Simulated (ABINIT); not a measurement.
# Cu (Fm-3m) in ABINIT: settings compared

One crystal, Cu, is run at these levels: BP86, rPW86PBE; tasks: band structure.

Program: ABINIT 10.8.3 (patched build). These are calculated values, not measurements. Logs are shortened: lines on timing, memory, paths and dates and some standing lists are left out, and cuts for length are marked. The log counts tension as positive stress, the text compression.

### 1 The crystal as given

The structure is cubic, space group Fm-3m (No. 225). The conventional cell has a = 3.615 Å, b = 3.615 Å, c = 3.615 Å, α = 90.00°, β = 90.00°, γ = 90.00°. Cu (site symmetry m-3m) has 12 Cu at 2.56 Å as nearest neighbours.

### 2 Band structure, BP86

Input file run.abi:

```
# Datasets: ground state, then fixed potential
ndtset 2

# Pseudopotentials
pp_dirpath "./"
pseudos "Cu.GGA_PBE-JTH.xml"

# Structure
acell 3*1.0 Angstrom
rprim
     0.0000000000     1.8075000000     1.8075000000
     1.8075000000     0.0000000000     1.8075000000
     1.8075000000     1.8075000000     0.0000000000
ntypat 1
znucl 29
natom 1
typat 1
xred
     0.0000000000     0.0000000000     0.0000000000

# Plane-wave basis
ecut 20.0
pawecutdg 40.0

# Exchange and correlation
ixc -106132

# Bands and occupations
occopt 3
tsmear 0.05 eV

# SCF cycle
nstep 100

# Output
iomode 3
prtwf 0
prteig 0
prtebands 0
prtden1 1

# Dataset 1
kptopt1 1
ngkpt1 13 13 13
nshiftk1 1
shiftk1 0.0 0.0 0.0
nband1 14
tolvrs1 1.0e-9

# Dataset 2: bands along G-X-W-K-G-L-U-W-L-K
iscf2 -2
getden2 1
nband2 18
nbdbuf2 2
tolwfr2 1.0e-12
kptopt2 -9
ndivsm2 8
prteig2 1
kptbounds2
     0.0000000000     0.0000000000     0.0000000000
     0.5000000000     0.0000000000     0.5000000000
     0.5000000000     0.2500000000     0.7500000000
     0.3750000000     0.3750000000     0.7500000000
     0.0000000000     0.0000000000     0.0000000000
     0.5000000000     0.5000000000     0.5000000000
     0.6250000000     0.2500000000     0.6250000000
     0.5000000000     0.2500000000     0.7500000000
     0.5000000000     0.5000000000     0.5000000000
     0.3750000000     0.3750000000     0.7500000000
```

Potentials or basis: JTH PAW PBE v2.0.

Run with:

```
$ abinit run.abi > log 2>&1
```

run.abo:

```text
.Version 10.8.3 of ABINIT
 DATASET    1 : space group Fm -3 m (#225); Bravais cF (face-center cubic)
================================================================================
 Values of the parameters that define the memory need for DATASET  1.
     intxc =       0    ionmov =       0      iscf =      17    lmnmax =      18
     lnmax =       6     mgfft =      20  mpssoang =       3    mqgrid =    3001
     natom =       1  nloc_mem =       2    nspden =       1   nspinor =       1
    nsppol =       1      nsym =      48    n1xccc =       1    ntypat =       1
    occopt =       3   xclevel =       2
       mpw =         349          nfft =        8000          nkpt =          84
 PAW method is used; the additional fine FFT grid is defined by:
   mgfftf=        30    nfftf =     27000
================================================================================
================================================================================

 DATASET    2 : space group Fm -3 m (#225); Bravais cF (face-center cubic)
================================================================================
 Values of the parameters that define the memory need for DATASET  2.
     intxc =       0    ionmov =       0      iscf =      -2    lmnmax =      18
     lnmax =       6     mgfft =      20  mpssoang =       3    mqgrid =    3001
     natom =       1  nloc_mem =       2    nspden =       1   nspinor =       1
    nsppol =       1      nsym =      48    n1xccc =       1    ntypat =       1
    occopt =       3   xclevel =       2
       mpw =         360          nfft =        8000          nkpt =         139
 PAW method is used; the additional fine FFT grid is defined by:
   mgfftf=        30    nfftf =     27000
================================================================================
================================================================================

--------------------------------------------------------------------------------
------------- Echo of variables that govern the present computation ------------
--------------------------------------------------------------------------------
 -outvars: echo values of preprocessed input variables --------
            acell      1.8897261259E+00  1.8897261259E+00  1.8897261259E+00 Bohr
              amu      6.35460000E+01
             ecut      2.00000000E+01 Hartree
           getden1          0
           getden2          1
             iscf1         17
             iscf2         -2
                       outvar_i_n : Printing only first  50 k-points.
              ixc     -106132
           jdtset        1    2
                       outvar_i_n : Printing only first  50 k-points.
           kptopt1          1
           kptopt2         -9
         kptrlatt       13    0    0      0   13    0      0    0   13
          kptrlen1     6.27965122E+01
          kptrlen2     3.00000000E+01
            natom           1
            nband1         14
            nband2         18
           nbdbuf1          0
           nbdbuf2          2
           ndtset           2
           ndivsm1          0
           ndivsm2          8
            ngfft          20      20      20
          ngfftdg          30      30      30
             nkpt1         84
             nkpt2        139
            nstep         100
             nsym          48
           ntypat           1
                       prtocc : prtvol=0, do not print more k-points.
           occopt           3
        pawecutdg      4.00000000E+01 Hartree
         pawxcdev           0
        prtebands           0
           prteig1          0
           prteig2          1
            prtwf           0
            rprim      0.0000000000E+00  1.8075000000E+00  1.8075000000E+00
                       1.8075000000E+00  0.0000000000E+00  1.8075000000E+00
                       1.8075000000E+00  1.8075000000E+00  0.0000000000E+00
           shiftk1     0.00000000E+00  0.00000000E+00  0.00000000E+00
[... 220 lines left out ...]
...

 mkfilename : getden/=0, take file _DEN from output of DATASET   1.

 Real(R)+Recip(G) space primitive vectors, cartesian coordinates (Bohr,Bohr^-1):
 R(1)=  0.0000000  3.4156800  3.4156800  G(1)= -0.1463837  0.1463837  0.1463837
 R(2)=  3.4156800  0.0000000  3.4156800  G(2)=  0.1463837 -0.1463837  0.1463837
 R(3)=  3.4156800  3.4156800  0.0000000  G(3)=  0.1463837  0.1463837 -0.1463837
 Unit cell volume ucvol=  7.9700586E+01 bohr^3
 Angles (23,13,12)=  6.00000000E+01  6.00000000E+01  6.00000000E+01 degrees

 Coarse grid specifications (used for wave-functions):

 getcut: wavevector=  0.0000  0.0000  0.0000  ngfft=  20  20  20
         ecut(hartree)=     20.000   => boxcut(ratio)=   2.05664

 Fine grid specifications (used for densities):

 getcut: wavevector=  0.0000  0.0000  0.0000  ngfft=  30  30  30
         ecut(hartree)=     40.000   => boxcut(ratio)=   2.18382
--------------------------------------------------------------------------------

================================================================================
 Non-SCF case, kpt    1 (  0.00000  0.00000  0.00000), residuals and eigenvalues=
  9.32E-13  3.38E-13  4.59E-13  8.28E-13  2.13E-13  8.47E-13  2.89E-13  1.61E-13
  8.13E-13  2.78E-13  6.03E-13  2.86E-13  4.83E-13  6.72E-13  1.31E-13  4.12E-13
  6.78E-13  1.25E-08
 -3.8801E+00 -2.3116E+00 -2.3116E+00 -2.3116E+00 -8.6496E-02  1.4605E-01
  1.4605E-01  1.4605E-01  1.7645E-01  1.7645E-01  1.1024E+00  1.1876E+00
  1.1876E+00  1.1876E+00  1.2753E+00  1.2753E+00  1.2753E+00  1.4236E+00
 Non-SCF case, kpt    2 (  0.02174  0.00000  0.02174), residuals and eigenvalues=
  4.57E-13  2.91E-13  8.48E-13  8.34E-13  6.75E-13  2.02E-13  3.93E-13  4.17E-13
  1.20E-13  9.36E-14  5.42E-13  5.40E-13  1.65E-13  3.27E-13  3.25E-13  2.87E-13
  5.09E-13  3.90E-09
[... 948 lines left out ...]
 Non-SCF case, kpt  138 (  0.38393  0.38393  0.73214), residuals and eigenvalues=
  4.45E-13  9.00E-13  5.93E-13  2.40E-13  1.26E-13  1.70E-13  5.62E-14  4.36E-13
  1.12E-13  2.74E-13  2.48E-14  5.50E-13  8.70E-14  3.93E-13  8.44E-13  3.58E-13
  1.18E-12  1.91E-07
 -3.8794E+00 -2.3146E+00 -2.3140E+00 -2.3128E+00  1.0171E-01  1.0958E-01
  1.5214E-01  1.7937E-01  1.9489E-01  4.2100E-01  4.5042E-01  5.5587E-01
  8.2528E-01  9.7327E-01  1.3555E+00  1.5822E+00  1.6198E+00  1.7302E+00
 Non-SCF case, kpt  139 (  0.37500  0.37500  0.75000), residuals and eigenvalues=
  4.92E-13  9.38E-13  2.11E-13  6.45E-13  6.27E-14  2.35E-13  5.22E-13  6.92E-13
  8.16E-13  3.91E-13  4.47E-13  3.37E-13  1.21E-13  5.46E-13  9.13E-13  7.09E-13
  4.73E-13  5.42E-08
 -3.8794E+00 -2.3147E+00 -2.3139E+00 -2.3128E+00  9.9440E-02  1.0799E-01
  1.5580E-01  1.8146E-01  1.9570E-01  4.1682E-01  4.6862E-01  5.4459E-01
  8.1395E-01  9.6914E-01  1.3209E+00  1.6041E+00  1.6460E+00  1.7470E+00

--- !ResultsGS
iteration_state: {dtset: 2, }
comment   : Summary of ground state results
lattice_vectors:
- [  0.0000000,   3.4156800,   3.4156800, ]
- [  3.4156800,   0.0000000,   3.4156800, ]
- [  3.4156800,   3.4156800,   0.0000000, ]
lattice_lengths: [   4.83050,    4.83050,    4.83050, ]
lattice_angles: [ 60.000,  60.000,  60.000, ] # degrees, (23, 13, 12)
lattice_volume:   7.9700586E+01
convergence: {deltae:  0.000E+00, res2:  0.000E+00, residm:  9.998E-13, diffor:  0.000E+00, }
etotal    :  -1.98003558E+02
entropy   :   0.00000000E+00
fermie    :   2.64379603E-01
cartesian_stress_tensor: null
pressure_GPa: null
xred      :
- [  0.0000E+00,   0.0000E+00,   0.0000E+00, Cu]
cartesian_forces: null
force_length_stats: {min: null, max: null, mean: null, }
...

 Integrated electronic density in atomic spheres:
 ------------------------------------------------
 Atom  Sphere_radius  Integrated_density
    1        2.00090         17.38203208

================================================================================

 ----iterations are completed or convergence reached----

 Mean square residual over all n,k,spin=   41.561E-14; max=  99.984E-14
 reduced coordinates (array xred) for    1 atoms
       0.000000000000      0.000000000000      0.000000000000

 cartesian coordinates (angstrom) at end:
    1      0.00000000000000     0.00000000000000     0.00000000000000
 length scales=  1.889726125908  1.889726125908  1.889726125908 bohr
              =  1.000000000000  1.000000000000  1.000000000000 angstroms
 Eigenvalues (hartree) for nkpt= 139  k points:
 kpt#   1, nband= 18, wtk=  1.00000, kpt=  0.0000  0.0000  0.0000 (reduced coord)
  -3.88008   -2.31158   -2.31158   -2.31158   -0.08650    0.14605    0.14605    0.14605
   0.17645    0.17645    1.10237    1.18764    1.18764    1.18764    1.27529    1.27529
   1.27529    1.42361
 kpt#   2, nband= 18, wtk=  1.00000, kpt=  0.0217  0.0000  0.0217 (reduced coord)
  -3.88008   -2.31160   -2.31159   -2.31159   -0.08565    0.14580    0.14625    0.14625
   0.17622    0.17655    1.09872    1.17585    1.17585    1.18400    1.28076    1.28765
   1.28765    1.42634
 kpt#   3, nband= 18, wtk=  1.00000, kpt=  0.0435  0.0000  0.0435 (reduced coord)
  -3.88007   -2.31165   -2.31161   -2.31161   -0.08312    0.14505    0.14686    0.14686
   0.17554    0.17682    1.08895    1.15060    1.15060    1.17394    1.29598    1.31461
   1.31461    1.42992
 kpt#   4, nband= 18, wtk=  1.00000, kpt=  0.0652  0.0000  0.0652 (reduced coord)
  -3.88005   -2.31175   -2.31166   -2.31166   -0.07892    0.14380    0.14785    0.14785
   0.17443    0.17728    1.07544    1.12137    1.12137    1.15927    1.31856    1.34662
   1.34662    1.41589
 kpt#   5, nband= 18, wtk=  1.00000, kpt=  0.0870  0.0000  0.0870 (reduced coord)
[... 525 lines left out ...]
   0.19446    0.39181    0.43117    0.61246    0.85355    0.98362    1.42635    1.51834
   1.55500    1.72457
 kpt# 137, nband= 18, wtk=  1.00000, kpt=  0.3929  0.3929  0.7143 (reduced coord)
  -3.87943   -2.31462   -2.31393   -2.31270    0.10357    0.11149    0.14862    0.17656
   0.19450    0.40999    0.43913    0.58005    0.83852    0.97810    1.39094    1.55267
   1.58828    1.72372
 kpt# 138, nband= 18, wtk=  1.00000, kpt=  0.3839  0.3839  0.7321 (reduced coord)
  -3.87943   -2.31463   -2.31396   -2.31276    0.10171    0.10958    0.15214    0.17937
   0.19489    0.42100    0.45042    0.55587    0.82528    0.97327    1.35546    1.58221
   1.61979    1.73024
 kpt# 139, nband= 18, wtk=  1.00000, kpt=  0.3750  0.3750  0.7500 (reduced coord)
  -3.87942   -2.31470   -2.31391   -2.31281    0.09944    0.10799    0.15580    0.18146
   0.19570    0.41682    0.46862    0.54459    0.81395    0.96914    1.32087    1.60409
   1.64595    1.74697

== END DATASET(S) ==============================================================
================================================================================

 -outvars: echo values of variables after computation  --------
            acell      1.8897261259E+00  1.8897261259E+00  1.8897261259E+00 Bohr
           etotal1    -1.9800355759E+02
            fcart1    -0.0000000000E+00 -0.0000000000E+00 -0.0000000000E+00
            rprim      0.0000000000E+00  1.8075000000E+00  1.8075000000E+00
                       1.8075000000E+00  0.0000000000E+00  1.8075000000E+00
                       1.8075000000E+00  1.8075000000E+00  0.0000000000E+00
           strten1     8.5751252356E-05  8.5751252356E-05  8.5751252356E-05
                       0.0000000000E+00  0.0000000000E+00  0.0000000000E+00
 Calculation completed.
```

It took 35 s on 1 thread of Arm Neoverse V1, shared host; peak memory 0.11 GiB.

Results:

```yaml
Free_energy: -5387.9513 eV
Band_gap_on_the_k_mesh: none (metal or under the smearing width)
Valence_electrons_inside_the_program's_atomic_spheres: Cu 17.38 (radii [1.0588] Å)
```

Levels at the corners of the path, in eV from the Fermi level:
| point | band 7 | band 8 | band 9 | band 10 | band 11 | band 12 |
| --- | --- | --- | --- | --- | --- | --- |
| Γ | -3.22 | -3.22 | -2.39 | -2.39 | 22.80 | 25.12 |
| X | -1.84 | -1.67 | -1.67 | 1.30 | 6.92 | 12.88 |
| W | -3.73 | -2.43 | -1.67 | 6.02 | 6.02 | 8.21 |
| K | -2.95 | -2.26 | -1.87 | 4.15 | 5.56 | 7.62 |
| Γ | -3.22 | -3.22 | -2.39 | -2.39 | 22.80 | 25.12 |
| L | -3.25 | -1.82 | -1.82 | -1.17 | 3.54 | 21.26 |
| U | -2.95 | -2.26 | -1.87 | 4.15 | 5.56 | 7.62 |
| W | -3.73 | -2.43 | -1.67 | 6.02 | 6.02 | 8.21 |
| L | -3.25 | -1.82 | -1.82 | -1.17 | 3.54 | 21.26 |
| K | -2.95 | -2.26 | -1.87 | 4.15 | 5.56 | 7.62 |

Caveat: the cutoff is too short for stress, so the log's stress isn't used; the PAW data sets were made with another functional, which shifts forces and pressure a little.

[end of part 1 of 2]
